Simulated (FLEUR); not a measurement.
# CdTe (F-43m) in FLEUR: a series of runs

Runs on CdTe. Level: r2SCAN. Tasks: equation of state.

Everything below comes from runs of FLEUR MaX-R8.1 (later development tree). Logs are shortened: lines on timing, memory, paths and dates and some standing lists are left out, and cuts for length are marked.

### 1 Starting point

Symmetry: F-43m, No. 216, cubic system. Conventional cell: a = 6.410 Å, b = 6.410 Å, c = 6.410 Å, α = 90.00°, β = 90.00°, γ = 90.00°. Te (site symmetry -43m) has 4 Cd at 2.78 Å as nearest neighbours. Cd (site symmetry -43m) is surrounded by 4 Te at 2.78 Å.

### 2 Equation of state, r2SCAN, 30.95 Å³/atom (volume scaled by 0.94)

Contents of inp.xml:

```xml
<?xml version="1.0" encoding="UTF-8" standalone="no"?>
<fleurInput fleurInputVersion="0.39">
   <comment>
      CdTe                                                                                                
   </comment>
   <calculationSetup>
      <cutoffs Kmax="4.39" Gmax="13.6" GmaxXC="13.6" numbands="0"/>
      <scfLoop itmax="80" minDistance="0.0001" maxIterBroyd="30" imix="Anderson" alpha="0.05" precondParam="0.0" spinf="2.0" sdNocoIR="T"/>
      <coreElectrons ctail="F" frcor="F" kcrel="0" coretail_lmax="0"/>
      <xcFunctional name="LibXC" relativisticCorrections="F">
         <LibXCName exchange="mgga_x_r2scan" correlation="mgga_c_r2scan"/>
         <AuxGGA exchange="117" correlation="130"/>
      </xcFunctional>
      <magnetism jspins="1"/>
      <soc l_soc="F" theta="0.0" phi="0.0" spav="F"/>
      <expertModes spex="0" secvar="F"/>
      <geometryOptimization l_f="F" forcealpha="1.0" forcemix="BFGS" epsdisp="0.00001" epsforce="0.00001"/>
      <ldaU l_linMix="F" mixParam="0.05" spinf="1.0"/>
   </calculationSetup>
   <cell>
      <bzIntegration valenceElectrons="42.0" mode="hist" fermiSmearingEnergy="0.00183747">
         <kPointListSelection listName="default-1"/>
         <!-- k-points included here -->
         <xi:include xmlns:xi="http://www.w3.org/2001/XInclude" href="kpts.xml"> </xi:include>
      </bzIntegration>
      <!-- symmetry operations included here -->
      <xi:include xmlns:xi="http://www.w3.org/2001/XInclude" href="sym.xml"> </xi:include>
      <bulkLattice scale="0.9795861087">
         <bravaisMatrix>
            <row-1>    0.0000000000000000     6.0565722293429998     6.0565722293429998</row-1>
            <row-2>    6.0565722293429998     0.0000000000000000     6.0565722293429998</row-2>
            <row-3>    6.0565722293429998     6.0565722293429998     0.0000000000000000</row-3>
         </bravaisMatrix>
      </bulkLattice>
   </cell>
   <atomSpecies>
      <species name="Tellurium (Te)" element="Te" atomicNumber="52">
         <mtSphere radius="2.23" gridPoints="761" logIncrement="0.017"/>
         <atomicCutoffs lmax="9" lnonsphr="9"/>
         <electronConfig flipSpins="F">
            <coreConfig>(1s1/2) (2s1/2) (2p1/2) (2p3/2) (3s1/2) (3p1/2) (3p3/2) (4s1/2) (3d3/2) (3d5/2)</coreConfig>
            <valenceConfig>(4p1/2) (4p3/2) (5s1/2) (4d3/2) (4d5/2) (5p1/2) (5p3/2)</valenceConfig>
            <stateOccupation state="(5p1/2)" spinUp="0.666667" spinDown="0.666667"/>
            <stateOccupation state="(5p3/2)" spinUp="1.333333" spinDown="1.333333"/>
         </electronConfig>
         <energyParameters s="5" p="5" d="5" f="4"/>
         <lo type="SCLO" l="1" n="4" eDeriv="0"/>
         <lo type="SCLO" l="1" n="4" eDeriv="1"/>
         <lo type="SCLO" l="2" n="4" eDeriv="0"/>
         <lo type="SCLO" l="2" n="4" eDeriv="1"/>
         <lo type="SCLO" l="0" n="5" eDeriv="2"/>
         <lo type="SCLO" l="3" n="4" eDeriv="2"/>
      </species>
      <species name="Cadmium (Cd)" element="Cd" atomicNumber="48">
         <mtSphere radius="2.48" gridPoints="847" logIncrement="0.015"/>
         <atomicCutoffs lmax="10" lnonsphr="10"/>
         <electronConfig flipSpins="F">
            <coreConfig>(1s1/2) (2s1/2) (2p1/2) (2p3/2) (3s1/2) (3p1/2) (3p3/2) (3d3/2) (3d5/2)</coreConfig>
            <valenceConfig>(4s1/2) (4p1/2) (4p3/2) (5s1/2) (4d3/2) (4d5/2)</valenceConfig>
         </electronConfig>
         <energyParameters s="5" p="5" d="4" f="4"/>
         <lo type="SCLO" l="0" n="4" eDeriv="0"/>
         <lo type="SCLO" l="1" n="4" eDeriv="0"/>
         <lo type="SCLO" l="1" n="4" eDeriv="1"/>
         <lo type="SCLO" l="2" n="4" eDeriv="2"/>
         <lo type="SCLO" l="3" n="4" eDeriv="2"/>
      </species>
   </atomSpecies>
   <atomGroups>
      <atomGroup species="Tellurium (Te)">
         <relPos label="                   1">-1.000/4.000 -1.000/4.000 -1.000/4.000</relPos>
         <force calculate="T" relaxXYZ="TTT"/>
      </atomGroup>
      <atomGroup species="Cadmium (Cd)">
         <relPos label="                   2">.0000000000 .0000000000 .0000000000</relPos>
         <force calculate="T" relaxXYZ="TTT"/>
      </atomGroup>
   </atomGroups>
   <output dos="F" band="F" slice="F">
      <checks vchk="F" cdinf="F"/>
      <bandDOS minEnergy="-.5*Htr" maxEnergy="0.5*Htr" sigma="0.015" storeEVData="T"/>
      <vacuumDOS vacdos="F" integ="F" star="F" nstars="0" locx1="0.0" locy1="0.0" locx2="0.0" locy2="0.0" nstm="0" tworkf="0.0"/>
      <unfoldingBand unfoldBand="F" supercellX="1" supercellY="1" supercellZ="1"/>
      <plotting iplot="0" polar="F">
         <plot TwoD="T" vec1="  1.0  0.0  0.0" vec2="  0.0  1.0  0.0" vec3="  0.0  0.0  1.0" zero="  0.0  0.0  0.0" file="plot"/>
      </plotting>
      <chargeDensitySlicing numkpt="0" minEigenval="0.0" maxEigenval="0.0" nnne="0" pallst="F"/>
      <specialOutput eonly="F"/>
      <moessbauerParams electricFieldGradient="T" isomerShift="T" coreHyperfine="T" valenceHyperfine="T"/>
      <magneticCircularDichroism mcd="F" energyLo="-10.0" energyUp="0.0"/>
   </output>
  <!-- We include the file relax.xml here to enable relaxations (see documentation) -->
  <xi:include xmlns:xi="http://www.w3.org/2001/XInclude" href="relax.xml"> <xi:fallback/> </xi:include>
</fleurInput>
```

Potentials or basis: all-electron, FLAPW.

The run is started by

```bash
> inpgen -f crystal.txt -profile fastHighL
> # inp.xml edited to the form shown
> fleur_MPI
```

Standard output:

```text
Welcome to FLEUR        (www.flapw.de)
      MaX-Release 8.1          (www.max-centre.eu)
 func_ids         498         497         498         497
 MetaGGA potential functional detected - V_tau will be computed
 Auxiliary Potential for radial basis: exchange=         117  correlation=         130
The functional 'Re-regularized SCAN exchange by Furness et al' is an exchange functional, it belongs to the 'MGGA' family and is defined in the reference(s):
[1] J. W. Furness, A. D. Kaplan, J. Ning, J. P. Perdew, and J. Sun.,  J. Phys. Chem. Lett. 11, 8208-8215 (2020)
[2] J. W. Furness, A. D. Kaplan, J. Ning, J. P. Perdew, and J. Sun.,  J. Phys. Chem. Lett. 11, 9248-9248 (2020)
The functional 'Re-regularized SCAN correlation by Furness et al' is a correlation functional, it belongs to the 'MGGA' family and is defined in the reference(s):
[1] J. W. Furness, A. D. Kaplan, J. Ning, J. P. Perdew, and J. Sun.,  J. Phys. Chem. Lett. 11, 8208-8215 (2020)
[2] J. W. Furness, A. D. Kaplan, J. Ning, J. P. Perdew, and J. Sun.,  J. Phys. Chem. Lett. 11, 9248-9248 (2020)
 Using same functional for VXC and EXC

 ========== k-point set info ==========
 Selected k-point list: default-1
 k-point list type: mesh
 7 x 7 x 7
 Number of k points: 20

 ------------Calculation Setup---------------------------
 Number of MPI-tasks      :            1
 Number of PE/node        :            1
 Number of OMP-threads    :            1
 Most efficient MPI parallelization for:
           1           2           4           5          10          20
 Additional eigenvalue parallelization possible
 Number of basis functions:          693
 Approximate size of matrices (H+S) per k-point:         0.014 GB
 --------------------------------------------------------
The functional 'Hammer, Hansen, and Norskov' is an exchange functional, it belongs to the 'GGA' family and is defined in the reference(s):
[1] B. Hammer, L. B. Hansen, and J. K. Nørskov.,  Phys. Rev. B 59, 7413 (1999)
The functional 'Perdew, Burke & Ernzerhof' is a correlation functional, it belongs to the 'GGA' family and is defined in the reference(s):
[1] J. P. Perdew, K. Burke, and M. Ernzerhof.,  Phys. Rev. Lett. 77, 3865 (1996)
[2] J. P. Perdew, K. Burke, and M. Ernzerhof.,  Phys. Rev. Lett. 78, 1396 (1997)
 Using same functional for VXC and EXC
 Using auxiliary GGA potential for the first iteration of MetaGGA calculation.
 Reset of history
 Reset of history
 Iteration:     1   Distance:      23.30189811 me/bohr^3
The functional 'Hammer, Hansen, and Norskov' is an exchange functional, it belongs to the 'GGA' family and is defined in the reference(s):
[1] B. Hammer, L. B. Hansen, and J. K. Nørskov.,  Phys. Rev. B 59, 7413 (1999)
The functional 'Perdew, Burke & Ernzerhof' is a correlation functional, it belongs to the 'GGA' family and is defined in the reference(s):
[1] J. P. Perdew, K. Burke, and M. Ernzerhof.,  Phys. Rev. Lett. 77, 3865 (1996)
[2] J. P. Perdew, K. Burke, and M. Ernzerhof.,  Phys. Rev. Lett. 78, 1396 (1997)
 Using same functional for VXC and EXC
 Iteration:     2   Distance:      21.96348580 me/bohr^3
The functional 'Hammer, Hansen, and Norskov' is an exchange functional, it belongs to the 'GGA' family and is defined in the reference(s):
[1] B. Hammer, L. B. Hansen, and J. K. Nørskov.,  Phys. Rev. B 59, 7413 (1999)
The functional 'Perdew, Burke & Ernzerhof' is a correlation functional, it belongs to the 'GGA' family and is defined in the reference(s):
[1] J. P. Perdew, K. Burke, and M. Ernzerhof.,  Phys. Rev. Lett. 77, 3865 (1996)
[2] J. P. Perdew, K. Burke, and M. Ernzerhof.,  Phys. Rev. Lett. 78, 1396 (1997)
 Using same functional for VXC and EXC
 Iteration:     3   Distance:      20.84153517 me/bohr^3
The functional 'Hammer, Hansen, and Norskov' is an exchange functional, it belongs to the 'GGA' family and is defined in the reference(s):
[1] B. Hammer, L. B. Hansen, and J. K. Nørskov.,  Phys. Rev. B 59, 7413 (1999)
The functional 'Perdew, Burke & Ernzerhof' is a correlation functional, it belongs to the 'GGA' family and is defined in the reference(s):
[1] J. P. Perdew, K. Burke, and M. Ernzerhof.,  Phys. Rev. Lett. 77, 3865 (1996)
[2] J. P. Perdew, K. Burke, and M. Ernzerhof.,  Phys. Rev. Lett. 78, 1396 (1997)
 Using same functional for VXC and EXC
 Iteration:     4   Distance:       3.61801384 me/bohr^3
The functional 'Hammer, Hansen, and Norskov' is an exchange functional, it belongs to the 'GGA' family and is defined in the reference(s):
[1] B. Hammer, L. B. Hansen, and J. K. Nørskov.,  Phys. Rev. B 59, 7413 (1999)
The functional 'Perdew, Burke & Ernzerhof' is a correlation functional, it belongs to the 'GGA' family and is defined in the reference(s):
[1] J. P. Perdew, K. Burke, and M. Ernzerhof.,  Phys. Rev. Lett. 77, 3865 (1996)
[2] J. P. Perdew, K. Burke, and M. Ernzerhof.,  Phys. Rev. Lett. 78, 1396 (1997)
 Using same functional for VXC and EXC
 Iteration:     5   Distance:       0.88340765 me/bohr^3
The functional 'Hammer, Hansen, and Norskov' is an exchange functional, it belongs to the 'GGA' family and is defined in the reference(s):
[1] B. Hammer, L. B. Hansen, and J. K. Nørskov.,  Phys. Rev. B 59, 7413 (1999)
The functional 'Perdew, Burke & Ernzerhof' is a correlation functional, it belongs to the 'GGA' family and is defined in the reference(s):
[1] J. P. Perdew, K. Burke, and M. Ernzerhof.,  Phys. Rev. Lett. 77, 3865 (1996)
[2] J. P. Perdew, K. Burke, and M. Ernzerhof.,  Phys. Rev. Lett. 78, 1396 (1997)
 Using same functional for VXC and EXC
 Iteration:     6   Distance:       0.70471637 me/bohr^3
The functional 'Hammer, Hansen, and Norskov' is an exchange functional, it belongs to the 'GGA' family and is defined in the reference(s):
[1] B. Hammer, L. B. Hansen, and J. K. Nørskov.,  Phys. Rev. B 59, 7413 (1999)
The functional 'Perdew, Burke & Ernzerhof' is a correlation functional, it belongs to the 'GGA' family and is defined in the reference(s):
[1] J. P. Perdew, K. Burke, and M. Ernzerhof.,  Phys. Rev. Lett. 77, 3865 (1996)
[2] J. P. Perdew, K. Burke, and M. Ernzerhof.,  Phys. Rev. Lett. 78, 1396 (1997)
 Using same functional for VXC and EXC
 Iteration:     7   Distance:       0.13931012 me/bohr^3
The functional 'Hammer, Hansen, and Norskov' is an exchange functional, it belongs to the 'GGA' family and is defined in the reference(s):
[1] B. Hammer, L. B. Hansen, and J. K. Nørskov.,  Phys. Rev. B 59, 7413 (1999)
The functional 'Perdew, Burke & Ernzerhof' is a correlation functional, it belongs to the 'GGA' family and is defined in the reference(s):
[1] J. P. Perdew, K. Burke, and M. Ernzerhof.,  Phys. Rev. Lett. 77, 3865 (1996)
[2] J. P. Perdew, K. Burke, and M. Ernzerhof.,  Phys. Rev. Lett. 78, 1396 (1997)
 Using same functional for VXC and EXC
 Iteration:     8   Distance:       0.13398138 me/bohr^3
The functional 'Hammer, Hansen, and Norskov' is an exchange functional, it belongs to the 'GGA' family and is defined in the reference(s):
[1] B. Hammer, L. B. Hansen, and J. K. Nørskov.,  Phys. Rev. B 59, 7413 (1999)
The functional 'Perdew, Burke & Ernzerhof' is a correlation functional, it belongs to the 'GGA' family and is defined in the reference(s):
[1] J. P. Perdew, K. Burke, and M. Ernzerhof.,  Phys. Rev. Lett. 77, 3865 (1996)
[2] J. P. Perdew, K. Burke, and M. Ernzerhof.,  Phys. Rev. Lett. 78, 1396 (1997)
 Using same functional for VXC and EXC
 Iteration:     9   Distance:       0.05403096 me/bohr^3
The functional 'Hammer, Hansen, and Norskov' is an exchange functional, it belongs to the 'GGA' family and is defined in the reference(s):
[1] B. Hammer, L. B. Hansen, and J. K. Nørskov.,  Phys. Rev. B 59, 7413 (1999)
The functional 'Perdew, Burke & Ernzerhof' is a correlation functional, it belongs to the 'GGA' family and is defined in the reference(s):
[1] J. P. Perdew, K. Burke, and M. Ernzerhof.,  Phys. Rev. Lett. 77, 3865 (1996)
[2] J. P. Perdew, K. Burke, and M. Ernzerhof.,  Phys. Rev. Lett. 78, 1396 (1997)
 Using same functional for VXC and EXC
 Iteration:    10   Distance:       0.00849006 me/bohr^3
The functional 'Hammer, Hansen, and Norskov' is an exchange functional, it belongs to the 'GGA' family and is defined in the reference(s):
[1] B. Hammer, L. B. Hansen, and J. K. Nørskov.,  Phys. Rev. B 59, 7413 (1999)
The functional 'Perdew, Burke & Ernzerhof' is a correlation functional, it belongs to the 'GGA' family and is defined in the reference(s):
[1] J. P. Perdew, K. Burke, and M. Ernzerhof.,  Phys. Rev. Lett. 77, 3865 (1996)
[2] J. P. Perdew, K. Burke, and M. Ernzerhof.,  Phys. Rev. Lett. 78, 1396 (1997)
 Using same functional for VXC and EXC
 Iteration:    11   Distance:       0.00788862 me/bohr^3
The functional 'Hammer, Hansen, and Norskov' is an exchange functional, it belongs to the 'GGA' family and is defined in the reference(s):
[1] B. Hammer, L. B. Hansen, and J. K. Nørskov.,  Phys. Rev. B 59, 7413 (1999)
The functional 'Perdew, Burke & Ernzerhof' is a correlation functional, it belongs to the 'GGA' family and is defined in the reference(s):
[1] J. P. Perdew, K. Burke, and M. Ernzerhof.,  Phys. Rev. Lett. 77, 3865 (1996)
[2] J. P. Perdew, K. Burke, and M. Ernzerhof.,  Phys. Rev. Lett. 78, 1396 (1997)
 Using same functional for VXC and EXC
 Iteration:    12   Distance:       0.00069735 me/bohr^3
The functional 'Hammer, Hansen, and Norskov' is an exchange functional, it belongs to the 'GGA' family and is defined in the reference(s):
[1] B. Hammer, L. B. Hansen, and J. K. Nørskov.,  Phys. Rev. B 59, 7413 (1999)
The functional 'Perdew, Burke & Ernzerhof' is a correlation functional, it belongs to the 'GGA' family and is defined in the reference(s):
[1] J. P. Perdew, K. Burke, and M. Ernzerhof.,  Phys. Rev. Lett. 77, 3865 (1996)
[2] J. P. Perdew, K. Burke, and M. Ernzerhof.,  Phys. Rev. Lett. 78, 1396 (1997)
 Using same functional for VXC and EXC
 Iteration:    13   Distance:       0.00065250 me/bohr^3
The functional 'Hammer, Hansen, and Norskov' is an exchange functional, it belongs to the 'GGA' family and is defined in the reference(s):
[1] B. Hammer, L. B. Hansen, and J. K. Nørskov.,  Phys. Rev. B 59, 7413 (1999)
The functional 'Perdew, Burke & Ernzerhof' is a correlation functional, it belongs to the 'GGA' family and is defined in the reference(s):
[1] J. P. Perdew, K. Burke, and M. Ernzerhof.,  Phys. Rev. Lett. 77, 3865 (1996)
[2] J. P. Perdew, K. Burke, and M. Ernzerhof.,  Phys. Rev. Lett. 78, 1396 (1997)
 Using same functional for VXC and EXC
 Iteration:    14   Distance:       0.00004933 me/bohr^3

 ********************************************************************
 Run finished successfully
 Stop message:
   all done
 ********************************************************************
```

It took 3.4 min on 1 thread of Intel Xeon at 2.50GHz (Skylake/Cascade Lake), shared host; peak memory 0.11 GiB.

What came out:

- Free energy: -337231.9280 eV
- Band gap on the k mesh: 1.58 eV, direct
- Valence electrons inside the program's atomic spheres: Te 18.86; Cd 18.48 (radii Te 2.23, Cd 2.48 bohr)

Caveat: the meta-GGA is that of a development version, with a GGA for the radial functions and cores and without core tails; spin-orbit coupling is left out, which moves the levels of the heavy elements.

### 3 Equation of state, r2SCAN, 31.60 Å³/atom (volume scaled by 0.96)

inp.xml, as its differences from that of step 2:

```diff
@@ -27,3 +27,3 @@
       <xi:include xmlns:xi="http://www.w3.org/2001/XInclude" href="sym.xml"> </xi:include>
-      <bulkLattice scale="0.9795861087">
+      <bulkLattice scale="0.9864848297">
          <bravaisMatrix>
```

Potentials or basis: all-electron, FLAPW.

The run is started by

```bash
> inpgen -f crystal.txt -profile fastHighL
> # inp.xml edited to the form shown
> fleur_MPI
```

It took 5.3 min on 1 thread of Intel Xeon at 2.50GHz (Skylake/Cascade Lake), shared host; peak memory 0.11 GiB.

The run converged. Its results:

* Free energy: -337231.9810 eV
* Band gap on the k mesh: 1.51 eV, direct
* Valence electrons inside the program's atomic spheres: Te 18.85; Cd 18.46 (radii Te 2.23, Cd 2.48 bohr)

Caveat: the meta-GGA is that of a development version, with a GGA for the radial functions and cores and without core tails; spin-orbit coupling is left out, which moves the levels of the heavy elements.

### 4 Equation of state, r2SCAN, 32.92 Å³/atom

inp.xml, as its differences from that of step 3:

```diff
@@ -27,3 +27,3 @@
       <xi:include xmlns:xi="http://www.w3.org/2001/XInclude" href="sym.xml"> </xi:include>
-      <bulkLattice scale="0.9864848297">
+      <bulkLattice scale="1.0000000000">
          <bravaisMatrix>
```

The run is started by

```bash
> inpgen -f crystal.txt -profile fastHighL
> # inp.xml edited to the form shown
> fleur_MPI
```

It took 3.8 min on 1 thread of Intel Xeon at 2.50GHz (Skylake/Cascade Lake), shared host; peak memory 0.11 GiB.

The run converged. Its results:

| Property | Result |
| --- | --- |
| Free energy | -337232.0547 eV |
| Band gap on the k mesh | 1.37 eV, direct |
| Valence electrons inside the program's atomic spheres | Te 18.83; Cd 18.42 (radii Te 2.23, Cd 2.48 bohr) |

Caveat: the meta-GGA is that of a development version, with a GGA for the radial functions and cores and without core tails; spin-orbit coupling is left out, which moves the levels of the heavy elements.

### 5 Equation of state, r2SCAN, 34.24 Å³/atom (volume scaled by 1.04)

inp.xml, as its differences from that of step 4:

```diff
@@ -27,3 +27,3 @@
       <xi:include xmlns:xi="http://www.w3.org/2001/XInclude" href="sym.xml"> </xi:include>
-      <bulkLattice scale="1.0000000000">
+      <bulkLattice scale="1.0131594038">
          <bravaisMatrix>
```

The run is started by

```bash
> inpgen -f crystal.txt -profile fastHighL
> # inp.xml edited to the form shown
> fleur_MPI
```

Run time: 5.2 min. Hardware: 1 thread of Intel Xeon at 2.50GHz (Skylake/Cascade Lake), shared host; peak memory 0.11 GiB.

Results (log left out):

* Free energy: -337232.0917 eV
* Band gap on the k mesh: 1.24 eV, direct
* Valence electrons inside the program's atomic spheres: Te 18.81; Cd 18.38 (radii Te 2.23, Cd 2.48 bohr)

Caveat: the meta-GGA is that of a development version, with a GGA for the radial functions and cores and without core tails; spin-orbit coupling is left out, which moves the levels of the heavy elements.

### 6 Equation of state, r2SCAN, 34.90 Å³/atom (volume scaled by 1.06)

inp.xml, as its differences from that of step 5:

```diff
@@ -27,3 +27,3 @@
       <xi:include xmlns:xi="http://www.w3.org/2001/XInclude" href="sym.xml"> </xi:include>
-      <bulkLattice scale="1.0131594038">
+      <bulkLattice scale="1.0196128224">
          <bravaisMatrix>
```

Potentials or basis: all-electron, FLAPW.

The run is started by

```bash
> inpgen -f crystal.txt -profile fastHighL
> # inp.xml edited to the form shown
> fleur_MPI
```

Run time: 4.8 min. Hardware: 1 thread of Intel Xeon at 2.50GHz (Skylake/Cascade Lake), shared host; peak memory 0.11 GiB.

It converged, with:

| Quantity | Value |
| --- | --- |
| Free energy | -337232.0996 eV |
| Band gap on the k mesh | 1.17 eV, direct |
| Valence electrons inside the program's atomic spheres | Te 18.80; Cd 18.37 (radii Te 2.23, Cd 2.48 bohr) |

Caveat: the meta-GGA is that of a development version, with a GGA for the radial functions and cores and without core tails; spin-orbit coupling is left out, which moves the levels of the heavy elements.

### 7 Equation of state, r2SCAN

No new run: the results of the series are fitted here.

Results:

- Equilibrium volume: 35.37 Å³/atom (rough: see the caveat)
- Bulk modulus: 38 GPa (rough)

Energy against volume, from the lowest point:
```tsv
volume (Å³/atom)	energy (meV/atom)
30.947	85.77
31.605	59.27
32.922	22.41
34.239	3.91
34.897	0.00
```

Caveat: the minimum lies near or beyond the end of the volumes run; the meta-GGA is that of a development version, with a GGA for the radial functions and cores and without core tails. The run has no spin-orbit coupling, so splittings on Te are missing.
